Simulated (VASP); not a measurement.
# RuPbO3 (Pm-3m) in VASP: further runs

Aim: see how the results for RuPbO3 move with the level of theory and the settings. Levels: LDA, PBE, PBEsol. Tasks: band structure.

All numbers are computed with VASP 6.6.1; they aren't measurements. Logs are shortened: lines on timing, memory, paths and dates and some standing lists are left out, and cuts for length are marked.

**1. The crystal as given**

It takes space group Pm-3m (No. 221, cubic). The conventional cell has a = 4.000 Å, b = 4.000 Å, c = 4.000 Å, α = 90.00°, β = 90.00°, γ = 90.00°. Around Pb (site symmetry m-3m) lie 12 O at 2.83 Å. Ru (site symmetry m-3m) has 6 O at 2.00 Å as nearest neighbours. Around O (site symmetry 4/mmm) lie 2 Ru at 2.00 Å.

The cell comes from a database or a generator and needn't be the stable form of this composition.

**2. Band structure, LDA**

Input file POSCAR:

```
RuPbO3
1.0
    4.0001430000      0.0000000000      0.0000000000
    0.0000000000      4.0001430000      0.0000000000
    0.0000000000      0.0000000000      4.0001430000
Pb Ru O
1 1 3
Direct
    0.5000000000      0.5000000000      0.5000000000
    0.0000000000      0.0000000000      0.0000000000
    0.5000000000      0.0000000000      0.0000000000
    0.0000000000      0.5000000000      0.0000000000
    0.0000000000      0.0000000000      0.5000000000
```

Input file INCAR.step1:

```
SYSTEM = RuPbO3
ALGO = Normal
EDIFF = 1E-6
ENCUT = 520
ISIF = 2
ISMEAR = -1
LASPH = .True.
LCHARG = .True.
LMAXMIX = 4
LREAL = .False.
LWAVE = .False.
NBANDS = 31
NELM = 80
PREC = Accurate
SIGMA = 0.05
```

Input file KPOINTS.step1:

```
k-points
0
Gamma
  5 5 5
  0 0 0
```

Input file INCAR.step2:

```
SYSTEM = RuPbO3
ALGO = Normal
EDIFF = 1E-6
ENCUT = 520
ICHARG = 11
ISIF = 2
ISMEAR = 0
LASPH = .True.
LCHARG = .False.
LMAXMIX = 4
LREAL = .False.
LWAVE = .False.
NBANDS = 31
NELM = 80
PREC = Accurate
SIGMA = 0.05
```

Input file KPOINTS.step2:

```
path GXMGRX,MR
15
line-mode
reciprocal
 0.0000000000  0.0000000000  0.0000000000  G
 0.0000000000  0.5000000000  0.0000000000  X

 0.0000000000  0.5000000000  0.0000000000  X
 0.5000000000  0.5000000000  0.0000000000  M

 0.5000000000  0.5000000000  0.0000000000  M
 0.0000000000  0.0000000000  0.0000000000  G

 0.0000000000  0.0000000000  0.0000000000  G
 0.5000000000  0.5000000000  0.5000000000  R

 0.5000000000  0.5000000000  0.5000000000  R
 0.0000000000  0.5000000000  0.0000000000  X

 0.5000000000  0.5000000000  0.0000000000  M
 0.5000000000  0.5000000000  0.5000000000  R
```

Potentials or basis: VASP PAW LDA potentials, release 64 (Pb_d, Ru_pv, O).

Launch:

```console
> cat potpaw_LDA.64/Pb_d/POTCAR potpaw_LDA.64/Ru_pv/POTCAR potpaw_LDA.64/O/POTCAR > POTCAR
> cp INCAR.step1 INCAR
> cp KPOINTS.step1 KPOINTS
> mpirun -np 1 vasp_std > vasp.out
> cp INCAR.step2 INCAR
> cp KPOINTS.step2 KPOINTS
> mpirun -np 1 vasp_std > vasp.out
```

OUTCAR:

```text
SYSTEM = RuPbO3
   EDIFF = 1E-6
   ENCUT = 520
   ICHARG = 11
   ISIF = 2
   ISMEAR = 0
   LASPH = .True.
   LREAL = .False.
   NELM = 80
   PREC = Accurate

 ion  position               nearest neighbor table
   1  0.500  0.500  0.500-   3 2.83   4 2.83   5 2.83   3 2.83   4 2.83   3 2.83   5 2.83   3 2.83
                             4 2.83   5 2.83   4 2.83   5 2.83   2 3.46   2 3.46   2 3.46   2 3.46
   2  0.000  0.000  0.000-   3 2.00   4 2.00   5 2.00   5 2.00   4 2.00   3 2.00   1 3.46   1 3.46
                             1 3.46   1 3.46   1 3.46   1 3.46   1 3.46   1 3.46
   3  0.500  0.000  0.000-   2 2.00   2 2.00   1 2.83   1 2.83   1 2.83   1 2.83
   4  0.000  0.500  0.000-   2 2.00   2 2.00   1 2.83   1 2.83   1 2.83   1 2.83
   5  0.000  0.000  0.500-   2 2.00   2 2.00   1 2.83   1 2.83   1 2.83   1 2.83

  LATTYP: Found a simple cubic cell.
 ALAT       =     4.0001430000

  Lattice vectors:

 A1 = (   4.0001430000,   0.0000000000,   0.0000000000)
 A2 = (   0.0000000000,   4.0001430000,   0.0000000000)
 A3 = (   0.0000000000,   0.0000000000,   4.0001430000)

Analysis of symmetry for initial positions (statically):
=====================================================================
 Subroutine PRICEL returns:
 Original cell was already a primitive cell.

 Routine SETGRP: Setting up the symmetry group for a
 simple cubic supercell.

 Subroutine GETGRP returns: Found 48 space group operations
 (whereof 48 operations were pure point group operations)
 out of a pool of 48 trial point group operations.

The static configuration has the point symmetry O_h .

Analysis of symmetry for dynamics (positions and initial velocities):
=====================================================================
 Subroutine PRICEL returns:
 Original cell was already a primitive cell.

 Routine SETGRP: Setting up the symmetry group for a
 simple cubic supercell.

 Subroutine GETGRP returns: Found 48 space group operations
 (whereof 48 operations were pure point group operations)
 out of a pool of 48 trial point group operations.

The dynamic configuration has the point symmetry O_h .

 Subroutine INISYM returns: Found 48 space group operations
 (whereof 48 operations are pure point group operations),
 and found     1 'primitive' translations

----------------------------------------------------------------------------------------

                                     Primitive cell
[... 88 lines left out ...]
   LREAL  =      F    real-space projection
   EDIFFG = 0.1E-04   stopping-criterion for IOM
   NSW    =      0    number of steps for IOM
   IBRION =     -1    ionic relax: 0-MD 1-quasi-New 2-CG
   NFREE  =      0    steps in history (QN), initial steepest desc. (CG)
   ISIF   =      2    stress and relaxation
   ISYM   =      2    0-nonsym 1-usesym 2-fastsym
   POTIM  = 0.5000    time-step for ionic-motion
   TEBEG  =    0.0;   TEEND  =   0.0 temperature during run
   PSTRESS=    0.0 pullay stress
   NELECT =      46.0000    total number of electrons
   NUPDOWN=      -1.0000    fix difference up-down
   EMIN   =  10.00;   EMAX   =-10.00  energy-range for DOS
   EFERMI =   0.00;   METHOD = LEGACY
   ISMEAR =     0;   SIGMA  =   0.05  broadening in eV -4-tet -1-fermi 0-gaus
   EFERMI_NEDOS =   21; number of points for ismear=-14 and -15
   IALGO  =     38    algorithm
   IMIX   =      4    mixing-type and parameters
     AMIX     =   0.40;   BMIX     =  1.00
     AMIX_MAG =   1.60;   BMIX_MAG =  1.00
  volume/ion in A,a.u.               =      12.80        86.39
  Fermi-wavevector in a.u.,A,eV,Ry     =   1.466398  2.771091 29.256931  2.150324
  Thomas-Fermi vector in A             =   2.582140
   LORBIT       =      0    0 simple, 1 ext, 2 COOP (PROOUT), +10 PAW based schemes
   GGA     = CA    functional components
   LHFCALC =     F    Hartree Fock is set to
   AEXX    =    0.0000 exact exchange contribution
   IVDW    =     0    specifies the selected vdW correction
   LEPSILON=     F    determine dielectric tensor
   LRPA    =     F    only Hartree local field effects (RPA)
 non-spin polarized calculation
 Gauss-broadening in eV      SIGMA  =   0.05
  energy-cutoff  :      520.00
  volume of cell :       64.01
 maximum number of plane-waves:      1753
 NGX is ok and might be reduce to    30

 number of electron      45.9999992 magnetization

 Free energy of the ion-electron system (eV)
  ---------------------------------------------------
  ext. energy  EPLUGINS =         0.00000000
  ---------------------------------------------------
  free energy    TOTEN  =       -36.97691306 eV

  energy without entropy =      -36.96232345  energy(sigma->0) =      -36.96961826

 E-fermi :   7.4587     XC(G=0): -12.1350

 val. band max:        7.4506678295   @ k =   0.4286   0.4286   0.0000
 cond. band min:       7.4634641558   @ k =   0.0000   0.5000   0.0000
 fundamental gap:      0.0127963264
 Fermi energy:         7.4586778371

 k-point     1 :       0.0000    0.0000    0.0000
  band No.  band energies     occupation
      1     -36.4378      2.00000
      2     -36.4378      2.00000
      3     -36.4378      2.00000
      4     -11.9129      2.00000
      5     -10.9110      2.00000
      6     -10.9110      2.00000
[... 805 lines left out ...]
     30      16.1816      0.00000
     31      18.3830      0.00000

 [... further k-points ...]

------------------------ aborting loop because EDIFF is reached ----------------------------------------

  FORCE on cell =-STRESS in cart. coord.  units (eV):
  Direction    XX          YY          ZZ          XY          YZ          ZX
  --------------------------------------------------------------------------------------
  -------------------------------------------------------------------------------------
  Total       -5.5815428     -5.5815428     -5.5815428     -0.0000000     -0.0000000      0.0000000
  in kB     -139.7134729   -139.7134729   -139.7134729     -0.0000000     -0.0000000      0.0000000
  external PRESSURE =    -139.7134729 kB  Pullay stress =       0.0000000 kB

 VOLUME and BASIS-vectors are now :
 -----------------------------------------------------------------------------
  energy-cutoff  :      520.00
  volume of cell :       64.01
      direct lattice vectors                 reciprocal lattice vectors
     4.000143000  0.000000000  0.000000000     0.249991063  0.000000000  0.000000000
     0.000000000  4.000143000  0.000000000     0.000000000  0.249991063  0.000000000
     0.000000000  0.000000000  4.000143000     0.000000000  0.000000000  0.249991063

 POSITION                                       TOTAL-FORCE (eV/Angst)
 -----------------------------------------------------------------------------------
      2.00007      2.00007      2.00007         0.000000      0.000000      0.000000
      0.00000      0.00000      0.00000         0.000000      0.000000      0.000000
      2.00007      0.00000      0.00000         0.000000      0.000000      0.000000
      0.00000      2.00007      0.00000         0.000000      0.000000      0.000000
      0.00000      0.00000      2.00007         0.000000      0.000000      0.000000
 -----------------------------------------------------------------------------------
    total drift:                                0.000000     -0.000000      0.000000

  FREE ENERGIE OF THE ION-ELECTRON SYSTEM (eV)
  ---------------------------------------------------
  free  energy   TOTEN  =       -36.9769130602 eV

  energy  without entropy=      -36.9623234538  energy(sigma->0) =      -36.96961826
```

OSZICAR.step1:

```text
N       E                     dE             d eps       ncg     rms          rms(c)
DAV:   1     0.534095201825E+03    0.53410E+03   -0.24292E+04   628   0.172E+03
DAV:   2     0.781162086814E+01   -0.52628E+03   -0.48932E+03   698   0.489E+02
DAV:   3    -0.421252944319E+02   -0.49937E+02   -0.48316E+02   727   0.157E+02
DAV:   4    -0.437796471506E+02   -0.16544E+01   -0.16497E+01   732   0.297E+01
DAV:   5    -0.438486406369E+02   -0.68993E-01   -0.68971E-01   862   0.593E+00    0.338E+01
DAV:   6    -0.387797915442E+02    0.50688E+01   -0.42590E+01   750   0.463E+01    0.171E+01
DAV:   7    -0.370671299731E+02    0.17127E+01   -0.11801E+01   671   0.289E+01    0.111E+01
DAV:   8    -0.367984719283E+02    0.26866E+00   -0.14167E+00   782   0.905E+00    0.310E+00
DAV:   9    -0.367924308105E+02    0.60411E-02   -0.61899E-02   883   0.202E+00    0.776E-01
DAV:  10    -0.367880286025E+02    0.44022E-02   -0.17863E-02   684   0.115E+00    0.216E-01
DAV:  11    -0.367878504918E+02    0.17811E-03   -0.11120E-03   771   0.366E-01    0.107E-01
DAV:  12    -0.367878264654E+02    0.24026E-04   -0.27872E-04   893   0.146E-01    0.307E-02
DAV:  13    -0.367878237974E+02    0.26680E-05   -0.59856E-05   740   0.579E-02    0.153E-02
DAV:  14    -0.367878218310E+02    0.19664E-05   -0.51601E-06   661   0.237E-02    0.446E-03
DAV:  15    -0.367878219007E+02   -0.69674E-07   -0.18980E-06   558   0.841E-03
   1 F= -.36787822E+02 E0= -.36753959E+02  d E =-.677252E-01
```

Run time: 1.9 min. Hardware: 1 thread of Intel Xeon Platinum 8375C at 2.90GHz (Ice Lake), shared host; peak memory 0.26 GiB.

What came out:

- Band gap along the path: none (metal or under the smearing width)

Levels at the corners of the path, in eV from the Fermi level:
| point | band 19 | band 20 | band 21 | band 22 | band 23 | band 24 | band 25 | band 26 |
| --- | --- | --- | --- | --- | --- | --- | --- | --- |
| Γ | -2.86 | -2.86 | -2.86 | -2.37 | -2.37 | -2.37 | -0.01 | -0.01 |
| X | -2.71 | -2.71 | -2.37 | -1.66 | -0.01 | 0.08 | 0.08 | 1.08 |
| X | -2.71 | -2.71 | -2.37 | -1.66 | -0.01 | 0.08 | 0.08 | 1.08 |
| M | -4.12 | -3.81 | -1.89 | 0.15 | 0.15 | 0.92 | 1.33 | 3.29 |
| M | -4.12 | -3.81 | -1.89 | 0.15 | 0.15 | 0.92 | 1.33 | 3.29 |
| Γ | -2.86 | -2.86 | -2.86 | -2.37 | -2.37 | -2.37 | -0.01 | -0.01 |
| Γ | -2.86 | -2.86 | -2.86 | -2.37 | -2.37 | -2.37 | -0.01 | -0.01 |
| R | -1.93 | -1.93 | -1.93 | 0.27 | 0.27 | 0.27 | 4.87 | 4.87 |
| R | -1.93 | -1.93 | -1.93 | 0.27 | 0.27 | 0.27 | 4.87 | 4.87 |
| X | -2.71 | -2.71 | -2.37 | -1.66 | -0.01 | 0.08 | 0.08 | 1.08 |
| M | -4.12 | -3.81 | -1.89 | 0.15 | 0.15 | 0.92 | 1.33 | 3.29 |
| R | -1.93 | -1.93 | -1.93 | 0.27 | 0.27 | 0.27 | 4.87 | 4.87 |

Caveat: the log is that of the step along the path at fixed density, whose energy, stress, charges and moments have no meaning; spin-orbit coupling is left out, which moves the levels of the heavy elements.

**3. Band structure, PBE**

POSCAR is that of step 2.

INCAR.step1: that of step 2 with these lines changed.

```diff
@@ -4,2 +4,3 @@
 ENCUT = 520
+GGA = PE
 ISIF = 2
```

KPOINTS.step1 is that of step 2.

INCAR.step2: that of step 2 with these lines changed.

```diff
@@ -4,2 +4,3 @@
 ENCUT = 520
+GGA = PE
 ICHARG = 11
```

KPOINTS.step2 is that of step 2.

Potentials or basis: VASP PAW PBE potentials, release 64 (Pb_d, Ru_pv, O).

Launch:

```console
> cat potpaw_PBE.64/Pb_d/POTCAR potpaw_PBE.64/Ru_pv/POTCAR potpaw_PBE.64/O/POTCAR > POTCAR
> cp INCAR.step1 INCAR
> cp KPOINTS.step1 KPOINTS
> mpirun -np 1 vasp_std > vasp.out
> cp INCAR.step2 INCAR
> cp KPOINTS.step2 KPOINTS
> mpirun -np 1 vasp_std > vasp.out
```

OUTCAR:

```text
SYSTEM = RuPbO3
   EDIFF = 1E-6
   ENCUT = 520
   GGA = PE
   ICHARG = 11
   ISIF = 2
   ISMEAR = 0
   LASPH = .True.
   LREAL = .False.
   NELM = 80
   PREC = Accurate

 ion  position               nearest neighbor table
   1  0.500  0.500  0.500-   3 2.83   4 2.83   5 2.83   3 2.83   4 2.83   3 2.83   5 2.83   3 2.83
                             4 2.83   5 2.83   4 2.83   5 2.83   2 3.46   2 3.46   2 3.46   2 3.46
   2  0.000  0.000  0.000-   3 2.00   4 2.00   5 2.00   5 2.00   4 2.00   3 2.00   1 3.46   1 3.46
                             1 3.46   1 3.46   1 3.46   1 3.46   1 3.46   1 3.46
   3  0.500  0.000  0.000-   2 2.00   2 2.00   1 2.83   1 2.83   1 2.83   1 2.83
   4  0.000  0.500  0.000-   2 2.00   2 2.00   1 2.83   1 2.83   1 2.83   1 2.83
   5  0.000  0.000  0.500-   2 2.00   2 2.00   1 2.83   1 2.83   1 2.83   1 2.83

  LATTYP: Found a simple cubic cell.
 ALAT       =     4.0001430000

  Lattice vectors:

 A1 = (   4.0001430000,   0.0000000000,   0.0000000000)
 A2 = (   0.0000000000,   4.0001430000,   0.0000000000)
 A3 = (   0.0000000000,   0.0000000000,   4.0001430000)

Analysis of symmetry for initial positions (statically):
=====================================================================
 Subroutine PRICEL returns:
[... 172 lines left out ...]
 fundamental gap:      0.0019525373
 Fermi energy:         7.7164595173

 k-point     1 :       0.0000    0.0000    0.0000
  band No.  band energies     occupation
      1     -36.3666      2.00000
      2     -36.3666      2.00000
      3     -36.3666      2.00000
      4     -11.8798      2.00000
      5     -10.9173      2.00000
      6     -10.9173      2.00000
[... 805 lines left out ...]
     30      16.9002      0.00000
     31      18.8744      0.00000

 [... further k-points ...]

------------------------ aborting loop because EDIFF is reached ----------------------------------------

  FORCE on cell =-STRESS in cart. coord.  units (eV):
  Direction    XX          YY          ZZ          XY          YZ          ZX
  --------------------------------------------------------------------------------------
  -------------------------------------------------------------------------------------
  Total       -1.3436966     -1.3436966     -1.3436966      0.0000000     -0.0000000      0.0000000
  in kB      -33.6345210    -33.6345210    -33.6345210      0.0000000     -0.0000000      0.0000000
  external PRESSURE =     -33.6345210 kB  Pullay stress =       0.0000000 kB

 VOLUME and BASIS-vectors are now :
 -----------------------------------------------------------------------------
  energy-cutoff  :      520.00
  volume of cell :       64.01
      direct lattice vectors                 reciprocal lattice vectors
     4.000143000  0.000000000  0.000000000     0.249991063  0.000000000  0.000000000
     0.000000000  4.000143000  0.000000000     0.000000000  0.249991063  0.000000000
     0.000000000  0.000000000  4.000143000     0.000000000  0.000000000  0.249991063

 POSITION                                       TOTAL-FORCE (eV/Angst)
 -----------------------------------------------------------------------------------
      2.00007      2.00007      2.00007         0.000000      0.000000      0.000000
      0.00000      0.00000      0.00000         0.000000      0.000000      0.000000
      2.00007      0.00000      0.00000         0.000000      0.000000      0.000000
      0.00000      2.00007      0.00000         0.000000      0.000000      0.000000
      0.00000      0.00000      2.00007         0.000000      0.000000      0.000000
 -----------------------------------------------------------------------------------
    total drift:                                0.000000     -0.000000      0.000000

  FREE ENERGIE OF THE ION-ELECTRON SYSTEM (eV)
  ---------------------------------------------------
  free  energy   TOTEN  =       -32.3126525898 eV

  energy  without entropy=      -32.2940900488  energy(sigma->0) =      -32.30337132
```

Run time: 2 min. Hardware: 1 thread of Intel Xeon Platinum 8375C at 2.90GHz (Ice Lake), shared host; peak memory 0.27 GiB.

Results:

| Property | Result |
| --- | --- |
| Band gap along the path | none (metal or under the smearing width) |

Levels at the corners of the path, in eV from the Fermi level:
| point | band 18 | band 19 | band 20 | band 21 | band 22 | band 23 | band 24 | band 25 | band 26 | band 27 |
| --- | --- | --- | --- | --- | --- | --- | --- | --- | --- | --- |
| Γ | -2.96 | -2.79 | -2.79 | -2.79 | -2.35 | -2.35 | -2.35 | 0.04 | 0.04 | 5.80 |
| X | -3.18 | -2.66 | -2.66 | -2.35 | -1.64 | 0.04 | 0.07 | 0.07 | 1.21 | 3.19 |
| X | -3.18 | -2.66 | -2.66 | -2.35 | -1.64 | 0.04 | 0.07 | 0.07 | 1.21 | 3.19 |
| M | -4.41 | -4.02 | -3.78 | -1.86 | 0.13 | 0.13 | 0.90 | 1.38 | 3.45 | 3.45 |
| M | -4.41 | -4.02 | -3.78 | -1.86 | 0.13 | 0.13 | 0.90 | 1.38 | 3.45 | 3.45 |
| Γ | -2.96 | -2.79 | -2.79 | -2.79 | -2.35 | -2.35 | -2.35 | 0.04 | 0.04 | 5.80 |
| Γ | -2.96 | -2.79 | -2.79 | -2.79 | -2.35 | -2.35 | -2.35 | 0.04 | 0.04 | 5.80 |
| R | -7.09 | -1.90 | -1.90 | -1.90 | 0.26 | 0.26 | 0.26 | 5.00 | 5.00 | 5.00 |
| R | -7.09 | -1.90 | -1.90 | -1.90 | 0.26 | 0.26 | 0.26 | 5.00 | 5.00 | 5.00 |
| X | -3.18 | -2.66 | -2.66 | -2.35 | -1.64 | 0.04 | 0.07 | 0.07 | 1.21 | 3.19 |
| M | -4.41 | -4.02 | -3.78 | -1.86 | 0.13 | 0.13 | 0.90 | 1.38 | 3.45 | 3.45 |
| R | -7.09 | -1.90 | -1.90 | -1.90 | 0.26 | 0.26 | 0.26 | 5.00 | 5.00 | 5.00 |

Caveat: the log is that of the step along the path at fixed density, whose energy, stress, charges and moments have no meaning; spin-orbit coupling is left out, which moves the levels of the heavy elements.

**4. Band structure, PBEsol**

POSCAR is that of step 3.

INCAR.step1: that of step 3 with these lines changed.

```diff
@@ -4,3 +4,3 @@
 ENCUT = 520
-GGA = PE
+GGA = PS
 ISIF = 2
```

KPOINTS.step1 is that of step 3.

INCAR.step2: that of step 3 with these lines changed.

```diff
@@ -4,3 +4,3 @@
 ENCUT = 520
-GGA = PE
+GGA = PS
 ICHARG = 11
```

KPOINTS.step2 is that of step 3.

Launch:

```console
> cat potpaw_PBE.64/Pb_d/POTCAR potpaw_PBE.64/Ru_pv/POTCAR potpaw_PBE.64/O/POTCAR > POTCAR
> cp INCAR.step1 INCAR
> cp KPOINTS.step1 KPOINTS
> mpirun -np 1 vasp_std > vasp.out
> cp INCAR.step2 INCAR
> cp KPOINTS.step2 KPOINTS
> mpirun -np 1 vasp_std > vasp.out
```

Wall time 2.6 min (1 thread of Intel Xeon Platinum 8375C at 2.90GHz (Ice Lake), shared host); peak memory 0.28 GiB.

It converged, with:

* Band gap along the path: none (metal or under the smearing width)

Levels at the corners of the path, in eV from the Fermi level:
```
point  band 19  band 20  band 21  band 22  band 23  band 24  band 25  band 26
    Γ    -2.83    -2.83    -2.83    -2.37    -2.37    -2.37    -0.01    -0.01
    X    -2.69    -2.69    -2.37    -1.66     0.00     0.08     0.08     1.09
    X    -2.69    -2.69    -2.37    -1.66     0.00     0.08     0.08     1.09
    M    -4.09    -3.80    -1.88     0.15     0.15     0.92     1.34     3.36
    M    -4.09    -3.80    -1.88     0.15     0.15     0.92     1.34     3.36
    Γ    -2.83    -2.83    -2.83    -2.37    -2.37    -2.37    -0.01    -0.01
    Γ    -2.83    -2.83    -2.83    -2.37    -2.37    -2.37    -0.01    -0.01
    R    -1.92    -1.92    -1.92     0.27     0.27     0.27     4.93     4.93
    R    -1.92    -1.92    -1.92     0.27     0.27     0.27     4.93     4.93
    X    -2.69    -2.69    -2.37    -1.66     0.00     0.08     0.08     1.09
    M    -4.09    -3.80    -1.88     0.15     0.15     0.92     1.34     3.36
    R    -1.92    -1.92    -1.92     0.27     0.27     0.27     4.93     4.93
```

Caveat: the log is that of the step along the path at fixed density, whose energy, stress, charges and moments have no meaning; the PAW data sets were made with another functional, which shifts forces and pressure a little; spin-orbit coupling is left out, which moves the levels of the heavy elements.
